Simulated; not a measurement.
# InSe: band edges up the ladder

The task, for InSe: read the levels at named points of the zone under several functionals.

The COD entry's cell or inner coordinates are ideal or old and differ from later refinements, so a difference from it is no clean test against experiment.

Computed with an electronic-structure code (DFT PBE+D3(BJ), scalar-relativistic, plane waves, PAW, unless a step's input says otherwise).

That is the level of the relaxation; later steps name their own.

1 further run of the same task is left out (set aside as unsound or not needed).

**Measured values to compare with.**

From “The Interaction of Hydrogen with the van der Waals Crystal γ-InSe”, 2020, pmc:7321205, for a bulk crystal of InSe at 10 K: band gap 1.34 ± 0.002 eV (an exciton energy, a little under the gap).

How close the calculation comes is told below.

## (1) The starting structure

The structure is trigonal, space group R3m (No. 160). Conventional cell: a = 4.037 Å, b = 4.037 Å, c = 24.908 Å, α = 90.00°, β = 90.00°, γ = 120.00°. In (site symmetry 3m) has 3 Se at 2.66 Å and 1 In at 2.79 Å as nearest neighbours. Se (site symmetry 3m) is surrounded by 3 In at 2.66 Å.

As a file:

```cif
data_structure
_symmetry_space_group_name_H-M 'R3m:H'
_symmetry_Int_Tables_number 160
_cell_length_a 4.0370
_cell_length_b 4.0370
_cell_length_c 24.9082
_cell_angle_alpha 90.000
_cell_angle_beta 90.000
_cell_angle_gamma 120.000
_cell_volume 351.55
loop_
_atom_site_label
_atom_site_type_symbol
_atom_site_symmetry_multiplicity
_atom_site_Wyckoff_symbol
_atom_site_fract_x
_atom_site_fract_y
_atom_site_fract_z
_atom_site_occupancy
In1 In 3 a 0.00000 0.00000 0.00039 1
In2 In 3 a 0.66667 0.33333 0.22157 1
Se1 Se 3 a 0.33333 0.66667 0.05194 1
Se2 Se 3 a 0.00000 0.00000 0.17010 1
```

This cell was relaxed beforehand with the same method: volume 29.30 Å³/atom, gap on the mesh 0.30 eV.

## (2) Band edges over the whole zone

input.yaml reads:

```yaml
crystal:
  lattice:
    - [2.0184887246, 1.1653750085, 8.302717272]
    - [-2.0184887246, 1.1653750085, 8.302717272]
    - [0.0, -2.330750017, 8.302717272]
  atoms:
    - { symbol: In, position: [-0.0003856653, -0.0003856653, -0.0003856653] }
    - { symbol: In, position: [0.1117587351, 0.1117587351, 0.1117587351] }
    - { symbol: Se, position: [0.6147242529, 0.6147242529, 0.6147242529] }
    - { symbol: Se, position: [0.8299026773, 0.8299026773, 0.8299026773] }
basis:
  ecutwfc: 420
kpoints:
  mp_grid: { grid: [12, 12, 12] }
  band_path: { path: [VBM, CBM], npoints: 2 }
hamiltonian:
  xc: pbe
  dispersion: d3bj
scf:
  occupations: { method: gaussian, width: 0.02 }
output:
  forces: true
  stress: true
  eigenvalues: true
```

Command:

```bash
$ dft run input.yaml --threads 2 --pin off --max-ram 5120MiB --backend cpu --events-out ev --progress --plain --runs-dir out
```

Standard output, shortened:

```text
Warning: RAYON_NUM_THREADS=2 ignored (pool sized by the plan → 2); use --threads N
[...]
Pseudopotentials: kind: paw
Pseudopotential: In, paw, valence charge 13, recommended cutoff 420 eV (normal), In.paw
Pseudopotential: Se, paw, valence charge 16, recommended cutoff 420 eV (normal), Se.paw
Functional definition: PBE
[...]
Crystal: 4 atoms, lattice volume = 117.183 Å³
Basis set: ecut = 420 eV, 2295 PW (Γ), FFT grids on a1−a3, a2−a3, a3, exchange–correlation on 54×54×120 points (8 copies of the dense FFT grid, shifted against one another)
Bands: 35, of which v1, the nominal top of the filled ones, is band 29 counted from 1 (28 counted from 0)
Symmetry: 6 space group operations
Space group: R3m (ITA 160), of the structure as read, at distance tolerance 4.9e-5 Å
k-points: 189 of 1728 (time reversal used)
[...]
SCF iter   1: F=—  HF=-22137.086978 eV  |F-HF|=—  |Δ(HF+E_count)|=         —  Δρ=1.65e-3  dr2=8.14e-3  ethr=1.77e-3  ⟨swp⟩=7.1  Hψ=27501  notcnv=0
[...]
SCF iter   7: F=-22137.083399 eV  HF=-22137.083399 eV  |F-HF|=1.18e-9  |Δ(HF+E_count)|=   1.64e-7  Δρ=2.74e-6  dr2=9.08e-9  ethr=1.72e-10  ⟨swp⟩=8.2  Hψ=24821  notcnv=0
[...]
NSCF: frozen V_eff on 32 k-points
NSCF: frozen V_eff on 32 k-points
NSCF: frozen V_eff on 12 k-points
NSCF: frozen V_eff on 3 k-points
NSCF: frozen V_eff on 3 k-points
NSCF: frozen V_eff on 3 k-points
NSCF: frozen V_eff on 3 k-points
NSCF: frozen V_eff on 3 k-points
NSCF: frozen V_eff on 3 k-points
SCF converged after 7 iterations
Free energy (F): -22137.083399 eV
[...]
E sigma→0 (E₀):  -22137.083399 eV
Fermi energy:    7.458466 eV
[...]
--- Forces (eV/Å), atoms counted from 1 ---
  atom   1  In     0.00000000     0.00000000    -0.00028110
  atom   2  In     0.00000000     0.00000000     0.00027999
  atom   3  Se    -0.00000000    -0.00000000    -0.00019965
  atom   4  Se    -0.00000000    -0.00000000     0.00021447
[...]
--- Stress (GPa, compression-positive) ---
       -0.002061       0.000000       0.000000
        0.000000      -0.002061      -0.000000
        0.000000      -0.000000       0.000024
  P = ⅓ Tr σ = -0.0014 GPa (-0.014 kbar)
--- Band table (eV; the first three rows and the last of 189) ---
[...]
```

Run time: 87 s. Hardware: 2 threads of Intel Xeon at 2.50GHz (Skylake/Cascade Lake), shared host; peak memory 0.79 GiB.

## (3) The run at PBE+D3(BJ)

Edit input.yaml of step 2 so:

```diff
@@ -14,3 +14,13 @@
   mp_grid: { grid: [12, 12, 12] }
-  band_path: { path: [VBM, CBM], npoints: 2 }
+  band_path:
+    path:
+      - [0.0, 0.0, 0.0]
+      - [-0.5, -0.5, -0.5]
+      - [-0.5, -0.1798007462, -0.8201992538]
+      - [-0.1798007462, 0.1798007462, -0.5]
+      - [0.0, 0.0, -0.5]
+      - [0.0, 0.3399003731, -0.3399003731]
+      - [-0.3399003731, 0.0, -0.6600996269]
+      - [-0.5, 0.0, -0.5]
+    npoints: 1
 hamiltonian:
@@ -20,2 +30,3 @@
   occupations: { method: gaussian, width: 0.02 }
+  n_extra_bands: 5
 output:
@@ -24 +35,5 @@
   eigenvalues: true
+  write_density: true
+  write_potential: true
+  elf: true
+  volumetric_format: npy
```

Command:

```bash
$ dft run input.yaml --threads 2 --pin off --max-ram 5120MiB --backend cpu --events-out ev --progress --plain --runs-dir out
```

Standard output:

```text
Warning: RAYON_NUM_THREADS=2 ignored (pool sized by the plan → 2); use --threads N
basis.fft_grid_basis auto: the FFT boxes are laid along the combinations [[1, -1, 0], [0, 1, 0], [0, -1, 1]] of the cell's own vectors, 4.037, 8.624 and 4.037 Å long. The dense box has 27×60×27 points. Along the cell's own vectors, as sized, it would have 60×60×60, 4.94 times as many. Of the 6 symmetry operations that the crystal satisfies within crystal.symmetry.tolerance (time reversal apart; of a slab, those that keep its plane) the dense box along the cell's own vectors carries 6, and the one as laid loses 4 of those. basis.fft_grid_basis: typed keeps the cell's own vectors: state it where this run's energies or levels are differenced outside the engine with another run's, or held beside a run that keeps those vectors. Those combinations have planes normal to reciprocal vector 3, as the cell's own vectors have. Each planar average written beside output.write_density, output.write_potential has a row for each plane of the box: 27. The volumetric files lie along those combinations, not along the cell's own vectors: a cube or XSF file states them, and fields.json those of NumPy files.
scf.n_extra_bands = 5 over 29 filled bands (N_el = 58.0): the run solves 34 bands
Engine: dft, x86_64-unknown-linux-gnu
Pseudopotentials: kind: paw
Pseudopotential: In, paw, valence charge 13, recommended cutoff 420 eV (normal), In.paw
Pseudopotential: Se, paw, valence charge 16, recommended cutoff 420 eV (normal), Se.paw
Functional definition: PBE
  parameter kappa = 0.804
  parameter beta = 0.06672455060314922
  exchange = pbe_x(kappa = kappa, mu = beta*pi^2/3)
  correlation = pbe_c(beta = beta)
Crystal: 4 atoms, lattice volume = 117.183 Å³
Basis set: ecut = 420 eV, 2295 PW (Γ), FFT grids on a1−a2, a2, −a2+a3, exchange–correlation on 54×120×54 points (8 copies of the dense FFT grid, shifted against one another)
Bands: 34, of which v1, the nominal top of the filled ones, is band 29 counted from 1 (28 counted from 0)
Symmetry: 6 space group operations
Space group: R3m (ITA 160), of the structure as read, at distance tolerance 4.9e-5 Å
k-points: 189 of 1728 (time reversal used)
Non-local potential: In, projectors of the file, l = 0: 2, l = 1: 2, l = 2: 2, l = 3: 2
Non-local potential: Se, projectors of the file, l = 0: 2, l = 1: 2, l = 2: 3, l = 3: 1
PAW form: soft (Blöchl's): semilocal exchange-correlation on the pseudo side does not see the compensation charge
PAW one-centre angular grid: In, 590 points (default); XC on 64 Gauss nodes
PAW one-centre angular grid: Se, 590 points (default); XC on 64 Gauss nodes
Initial density: superposition of atomic densities (neutral atoms: chi_scale 0, normalization atom), corrected by the library's trained network
Initial wavefunctions: pseudopotential atomic-orbital guess
Functional: x = pbe(κ = 0.804, μ = 0.2195149727645171), c = pbe(β = 0.06672455060314922)
SCF iter   1: F=—  HF=-22137.087025 eV  |F-HF|=—  |Δ(HF+E_count)|=         —  Δρ=1.65e-3  dr2=8.11e-3  ethr=1.77e-3  ⟨swp⟩=7.1  Hψ=26544  notcnv=0
preconditioner: auto → Resta (q_TF=auto, 2.427 Å⁻¹)  ε∞=3.5  [insulator: Δε(μ)=0.294 eV  Ē_g=13.472 eV  σ=0.020 eV  W_gap=1.00  n_scr=30 (ndim 8)  ℏωp=21.1 eV  f_vac=0.083  D(μ)=0.00/eV (n_scr^D=0)  ε∞_Penn≈3.5]
SCF iter   2: F=—  HF=-22137.083250 eV  |F-HF|=—  |Δ(HF+E_count)|=   3.77e-3  Δρ=7.81e-4  dr2=6.07e-4  ethr=1.40e-5  ⟨swp⟩=2.1  Hψ=12260  notcnv=0  defer=189
SCF iter   3: F=—  HF=-22137.083295 eV  |F-HF|=—  |Δ(HF+E_count)|=   4.53e-5  Δρ=3.76e-4  dr2=1.61e-4  ethr=1.05e-6  ⟨swp⟩=2.3  Hψ=10594  notcnv=0  defer=189
SCF iter   4: F=—  HF=-22137.083394 eV  |F-HF|=—  |Δ(HF+E_count)|=   9.91e-5  Δρ=9.08e-5  dr2=1.10e-5  ethr=2.77e-7  ⟨swp⟩=2.7  Hψ=9378  notcnv=0  defer=189
SCF iter   5: F=—  HF=-22137.083398 eV  |F-HF|=—  |Δ(HF+E_count)|=   4.15e-6  Δρ=2.37e-5  dr2=1.28e-6  ethr=1.90e-8  ⟨swp⟩=2.0  Hψ=11718  notcnv=0  defer=189
SCF iter   6: F=—  HF=-22137.083399 eV  |F-HF|=—  |Δ(HF+E_count)|=   4.16e-7  Δρ=9.34e-6  dr2=1.40e-7  ethr=2.21e-9  ⟨swp⟩=2.0  Hψ=11718  notcnv=0  defer=189
SCF iter   7: F=-22137.083399 eV  HF=-22137.083399 eV  |F-HF|=7.30e-9  |Δ(HF+E_count)|=   2.07e-7  Δρ=2.11e-6  dr2=6.33e-9  ethr=1.72e-10  ⟨swp⟩=12.6  Hψ=43290  notcnv=0
SCF 1 converged in 7 iterations: F = -22137.083399 eV  dr2 = 6.33e-9
NSCF: frozen V_eff on 8 k-points
SCF converged after 7 iterations
Free energy (F): -22137.083399 eV
Harris-Foulkes:  -22137.083399 eV  (|F-HF|=7.30e-9)
Internal energy: -22137.083399 eV  (E = F + TS)
E sigma→0 (E₀):  -22137.083399 eV
Fermi energy:    7.458463 eV
--- Per-component energies (eV) ---
  E_band       = -912.666668
  E_kinetic    = 722.367110
  E_local      = -7874.537860  (includes V_loc(G=0)·N_el)
  E_nonlocal   = -457.052993
  E_hartree    = 3630.077210
  E_xc         = -638.642055
  E_vxc        = -394.388676  (∫ρ·V_xc dr)
  E_paw        = -12132.683649  (= ΣΔE_a)
  E_vpaw       = -169.207597  (= ΣTr[D̂ρ^β])
  E_aug_tail   = -0.001157  (compensation charges beyond the density's cutoff)
  E_ewald      = -5385.410956
  E_disp       = -1.199050  (pairwise vdW)
  E_smearing   = -0.000000  (= −TS)
  E_closure    = -0.000000  (closes the sum)
  Σ components = -22137.083399   (vs F -22137.083399, Δ=0.00e0)
--- Forces (eV/Å), atoms counted from 1 ---
  atom   1  In     0.00000000     0.00000000    -0.00027311
  atom   2  In     0.00000000     0.00000000     0.00027239
  atom   3  Se    -0.00000000    -0.00000000    -0.00019818
  atom   4  Se    -0.00000000    -0.00000000     0.00021040
  max |Σ_I F_I| component: 1.15e-5 eV/Å
--- Stress (GPa, compression-positive) ---
       -0.002043       0.000000       0.000000
        0.000000      -0.002043      -0.000000
        0.000000      -0.000000       0.000031
  P = ⅓ Tr σ = -0.0014 GPa (-0.014 kbar)
--- Band table (eV; the first three rows and the last of 189) ---
  k-point 0: bands = ["-40.1865", "-40.1865", "-40.1814", "-40.1814", "-40.1588", "-40.1588", "-40.1554", "-40.1554", "-40.1486", "-40.1457", "-7.5331", "-7.3456", "-7.3456", "-7.2614", "-7.2614", "-7.2544", "-7.2544", "-7.0788", "-7.0788", "-7.0494", "-6.2244", "-5.7629", "0.9499", "3.9018", "5.7128", "5.9250", "5.9250", "6.0661", "6.0661", "9.0015", "9.3225", "11.5521", "11.5521", "12.4057"]
  k-point 1: bands = ["-40.1865", "-40.1865", "-40.1814", "-40.1814", "-40.1588", "-40.1588", "-40.1554", "-40.1554", "-40.1486", "-40.1457", "-7.5327", "-7.3719", "-7.3446", "-7.2869", "-7.2566", "-7.2563", "-7.2510", "-7.0981", "-7.0794", "-7.0230", "-6.1487", "-5.7017", "1.0018", "3.7605", "5.3394", "5.7705", "5.8336", "5.9961", "6.1171", "9.1496", "9.6977", "11.1492", "11.6190", "12.3164"]
  k-point 2: bands = ["-40.1865", "-40.1864", "-40.1814", "-40.1813", "-40.1588", "-40.1588", "-40.1554", "-40.1554", "-40.1485", "-40.1456", "-7.5358", "-7.4282", "-7.3488", "-7.3428", "-7.2613", "-7.2437", "-7.2407", "-7.1157", "-7.0810", "-6.9887", "-5.9461", "-5.5348", "1.1357", "3.3570", "4.5547", "5.5170", "5.6124", "5.8042", "6.2299", "9.3348", "9.9496", "10.8990", "11.7682", "11.7986"]
  k-point 188: bands = ["-40.1865", "-40.1865", "-40.1814", "-40.1814", "-40.1588", "-40.1588", "-40.1554", "-40.1554", "-40.1486", "-40.1457", "-7.5333", "-7.3459", "-7.3459", "-7.2612", "-7.2612", "-7.2545", "-7.2545", "-7.0786", "-7.0786", "-7.0569", "-6.0952", "-5.9039", "1.3247", "2.9544", "5.8555", "5.8555", "6.1442", "6.1442", "7.3097", "7.6072", "9.4029", "11.4533", "11.4533", "12.8401"]
```

Run time: 77 s. Hardware: 2 threads of Intel Xeon at 2.50GHz (Skylake/Cascade Lake), shared host; peak memory 0.79 GiB.

Levels at named points, in eV from the top of the last band filled by count:

| point | band 27 | band 28 | band 29 | band 30 | band 31 | band 32 |
| --- | --- | --- | --- | --- | --- | --- |
| Γ | -1.38 | -1.24 | -1.24 | 1.69 | 2.01 | 4.24 |
| T | -1.17 | -1.17 | 0.00 | 0.30 | 2.09 | 4.14 |
| H_2 | -2.55 | -2.27 | -1.78 | 1.64 | 2.37 | 3.28 |
| H_0 | -2.55 | -2.27 | -1.78 | 1.64 | 2.37 | 3.28 |
| L | -2.39 | -2.21 | -1.68 | 1.10 | 1.93 | 3.66 |
| S_0 | -2.59 | -2.24 | -1.75 | 1.71 | 2.26 | 3.31 |
| S_2 | -2.59 | -2.24 | -1.75 | 1.71 | 2.26 | 3.31 |
| F | -2.55 | -2.02 | -1.52 | 1.07 | 1.95 | 3.29 |

(Continued in part 2 of 2.)
